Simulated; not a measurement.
The system is MgBr2.

```
Br Mg
1.0
     3.81000    0.00000    0.00000
    -1.90500    3.29956    0.00000
     0.00000    0.00000    6.26000
Br Mg
2 1
Direct
  0.66667 0.33333 0.75000
  0.33333 0.66667 0.25000
  0.00000 0.00000 0.00000
```

Base run:

- Program: an electronic-structure code
- Functional: PBEsol
- Potentials or basis: all-electron LAPW, scalar-relativistic
- Cutoff: 174 eV
- Density cutoff: 697 eV
- Basis error allowed: 0.002 eV/atom
- k mesh: 8 × 8 × 5
- Occupations: fermi-dirac, width 0.05 eV
- Spin: no spin polarisation

Its results: band gap on the k mesh 4.12 eV, direct; pressure -0.9 GPa; largest force 0.402 eV/Å.

**Question.** After a change of settings the same cell gave: band gap on the k mesh 3.94 eV, direct; pressure -2.6 GPa; largest force 0.492 eV/Å. Which change was it?
A. k mesh from 8 × 8 × 5 to 6 × 6 × 4
B. potentials or basis from all-electron LAPW, scalar-relativistic to all-electron LAPW, non-relativistic
C. basis error allowed from 0.002 eV/atom to 0.001 eV/atom
D. functional from PBEsol to LDA

**Answer.** D.

LDA binds more tightly than PBEsol, so the same cell stands under less pressure.

Caveats: the cell's inner coordinates are idealised or old, which leaves forces on the atoms; this functional lacks dispersion, which binds the layers, so the pressure and a relaxed spacing across them are unreliable (some runs).

Not every run made on this cell is shown here.

Wall time of the runs with 3 atoms in the input: PBEsol band structure (5 runs), 4 to 10 s each; PBEsol single point, 6.8 s; LDA band structure, 10 s. They ran on 2 threads of Arm Neoverse V2 or Intel Xeon 6975P-C (Granite Rapids). This isn't a like-for-like benchmark. The hosts were shared, so the times are rough. The program was a development build.
